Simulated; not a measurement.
# CuCl: levels along high-symmetry lines

```xyz
2
Lattice="1.9053 1.1000 3.0543 -1.9053 1.1000 3.0543 0.0000 -2.2000 3.0543" Properties=species:S:1:pos:R:3 pbc="T T T"
Cu    0.0000    0.0000    0.1036
Cl    0.0000    0.0000    6.9244
```

Atoms are numbered in the order listed.

The cell is the one relaxed in the Materials Project (mp-22914), not relaxed further here; entries there can be hypothetical.

All numbers below come from an electronic-structure code, DFT, r2SCAN, all-electron LAPW, scalar-relativistic.

Sampling and basis: a Γ-centred 10×10×10 k mesh, Fermi–Dirac smearing of 0.03 eV, basis error target 1 meV/atom, no spin polarisation.

Points in fractions of the reciprocal vectors of this cell: Γ (0, 0, 0), T (0.5, 0.5, 0.5), H2 (0.747, 0.253, 0.5), H0 (0.5, -0.253, 0.253), L (0.5, 0, 0), S0 (0.377, -0.377, 0), S2 (0.623, 0, 0.377), F (0.5, 0, 0.5). The path joins them by straight lines in the order Γ–T–H2–H0–L–Γ–S0–S2–F; legs that retrace an earlier one aren't tabulated. Energies are in eV from the top of the valence band.

Q: List the levels at L between -14 and 6.5 eV.

A: -7.11, -5.32, -5.25, -1.54, -1.51, -1.47, -0.68, -0.60, 3.37.

Q: List the levels at F between -14 and 6.5 eV.

A: -7.03, -5.53, -5.40, -1.74, -1.45, -1.39, -1.20, -1.19, 3.61, 4.85.

Q: List the levels at H2 between -14 and 6.5 eV.

A: -6.46, -6.22, -5.55, -1.81, -1.69, -1.40, -1.20, -0.86, 5.25, 5.84.

Q: What is the band gap?

A: 0.95 eV, direct at Γ.

The run behind this (2 atoms in its input) took 60 s of wall time on one thread (processor not recorded). The command was `dft run input.yaml --threads 1 --pin off --max-ram 2048MiB --backend cpu --events-out ev --progress --plain --runs-dir out`. The program was a development build.
